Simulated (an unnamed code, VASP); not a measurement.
This is a calculation of Nb2N for VASP 6.6.1.

Contents of INCAR:

```
SYSTEM = Nb2N
PREC     = Accurate       ! precision mode
ENCUT    = 520            ! plane-wave cutoff, eV
EDIFF    = 1E-7           ! SCF threshold, eV
ISMEAR   = -1             ! smearing method
SIGMA    = 0.05           ! smearing width, eV
LREAL    = .False.        ! projectors in reciprocal space
LASPH    = .True.         ! aspherical terms in the spheres
NELM     = 100            ! most SCF steps
ALGO     = Normal         ! electronic algorithm
ISIF     = 2              ! what is computed and relaxed
LWAVE    = .False.        ! write WAVECAR
LCHARG   = .True.         ! write CHGCAR
GGA      = PE             ! functional
LELF     = .True.         ! ELF
LVHAR    = .True.       
NBANDS   = 22             ! bands
```

File KPOINTS:

```
regular mesh
0
Gamma
  10 10 6
  0 0 0
```

File POSCAR:

```
Nb2N
1.0
    3.1574200603      0.0000000000      0.0000000000
   -1.5787100301      2.7344059826      0.0000000000
    0.0000000000      0.0000000000      4.8566930000
Nb N
2 1
Direct
    0.3416720000      0.6678590000      0.7443210000
    0.6764480000      0.3340380000      0.2591180000
    0.0090640000      0.0098540000      0.4988760000
```

Potentials or basis: VASP PAW PBE potentials, release 64 (Nb_sv, N).

The run is started by

```bash
$ cat potpaw_PBE.64/Nb_sv/POTCAR potpaw_PBE.64/N/POTCAR > POTCAR
$ mpirun -np 1 vasp_std > vasp.out
```

Problem. Translate it to the unnamed code. Potentials there: unnamed-code PAW.

Solution. As run (the cutoff follows the program's own potentials):

File input.yaml:

```yaml
crystal:
  lattice:
    - [3.1574200603, 0.0, 0.0]
    - [-1.5787100301, 2.7344059826, 0.0]
    - [0.0, 0.0, 4.856693]
  atoms:
    - { symbol: Nb, position: [0.341672, 0.667859, 0.744321] }
    - { symbol: Nb, position: [0.676448, 0.334038, 0.259118] }
    - { symbol: "N", position: [0.009064, 0.009854, 0.498876] }
hamiltonian:
  xc: pbe
  pseudopotentials: { kind: paw }
kpoints:
  mp_grid: { grid: [10, 10, 6] }
scf:
  occupations: { method: fermi_dirac, width: 0.05 }
output:
  forces: true
  stress: true
  eigenvalues: true
```

Potentials or basis: unnamed-code PAW.

Launch:

```bash
$ dft run input.yaml --threads 2 --pin off --max-ram 5120MiB --backend cpu --events-out ev --progress --plain --runs-dir out
```

Both were run:

|  | VASP | unnamed code | unnamed code less VASP |
| --- | --- | --- | --- |
| gap on the k mesh at the Fermi level (eV) | none | none | - |
| pressure (GPa) | -2.2 | -1.8 | +0.46 |
| largest component of the traceless stress (GPa) | 0.21 | 0.21 | +0.002 |
| rms of the force components (eV/Å) | 0.236 | 0.238 | +0.0028 |

Atom by atom the forces differ by 0.003 eV/Å (rms over components). A gap of «none» marks a metal or a gap that the smearing closes. The functional is the same, so the differences come from potentials, cutoffs and numerics.

Cost of the runs:

|  | VASP | unnamed code |
| --- | --- | --- |
| wall time | not given | 8.7 s |
| run on | 1 core | 2 threads |
| processor | Intel Xeon 6975P-C (Granite Rapids) | Intel Xeon at 2.7 GHz |
| launch command | `mpirun -np 1 vasp_std > vasp.out` | `dft run input.yaml --threads 2 --pin off --max-ram 5120MiB --backend cpu --events-out ev --progress --plain --runs-dir out` |

Each run was timed once on a shared host, so it is rough. A time includes anything else that the run computed. The unnamed code was a development build.
